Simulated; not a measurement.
Computed with DFT PBE, scalar-relativistic, plane waves, PAW. All cells share a 420 eV cutoff and Γ-centred k meshes spaced at most about 0.3 Å⁻¹ (about 0.25 or finer for metals, 2π included). No spin polarisation.

Temperature and zero-point effects are left out.

**Question.** Order these relaxed structures of Ti6O by energy, lowest first, with the energy over the lowest of them.
A.

```xyz
14
Lattice="5.1151 0.0000 0.0000 -2.5575 4.4298 0.0000 0.0000 0.0000 9.4877" Properties=species:S:1:pos:R:3 pbc="T T T"
Ti    1.7201    2.9406    3.6138
Ti   -0.8491    4.4105    8.3576
Ti    0.8491    4.4105    5.8739
Ti    1.6866    2.9599    8.3576
Ti    0.8710    1.4699    1.1301
Ti    4.2441    1.4699    3.6138
Ti    1.7084    0.0193    3.6138
Ti    3.4067    0.0193    1.1301
Ti   -0.8375    1.4892    8.3576
Ti    0.8375    1.4892    5.8739
Ti   -1.6866    2.9599    5.8739
Ti    3.3950    2.9406    1.1301
O     2.5575    1.4766    2.3719
O     0.0000    2.9532    7.1158
```

B.

```xyz
7
Lattice="-3.0243 3.0243 3.0243 3.0243 -3.0243 3.0243 3.0243 3.0243 -3.0243" Properties=species:S:1:pos:R:3 pbc="T T T"
Ti    2.0216    0.0000    0.0000
Ti    4.0270    0.0000    0.0000
Ti    0.0000    2.0216    0.0000
Ti    0.0000    4.0270    0.0000
Ti    0.0000    0.0000    2.0216
Ti    0.0000    0.0000    4.0270
O     0.0000    0.0000    0.0000
```

C.

```xyz
7
Lattice="0.0000 4.0159 4.0159 4.0159 0.0000 4.0159 4.0159 4.0159 0.0000" Properties=species:S:1:pos:R:3 pbc="T T T"
Ti    2.0716    4.0159    4.0159
Ti    5.9602    4.0159    4.0159
Ti    4.0159    2.0716    4.0159
Ti    4.0159    5.9602    4.0159
Ti    4.0159    4.0159    2.0716
Ti    4.0159    4.0159    5.9602
O     0.0000    0.0000    0.0000
```

**Answer.** A (0 meV/atom), B (733 meV/atom), C (832 meV/atom). Forms: A P-31c; B Im-3m; C Fm-3m. Counting Ti atoms around O (those within 1.25 times the shortest such distance or 1.15 times the sum of covalent radii, 1.27 where that leaves under three): A has O 6; B has O 6; C has O 6. Origin: A, reached from a cell as deposited in COD, among other starts; B and C, invented. Shaken at random and relaxed again, B came back.

A magnetic state wasn't ruled out in cells without spin, among them P-31c. Cells without such a test can be saddle points. Some types were kept out of the candidates beforehand, so the set may lack a known form.
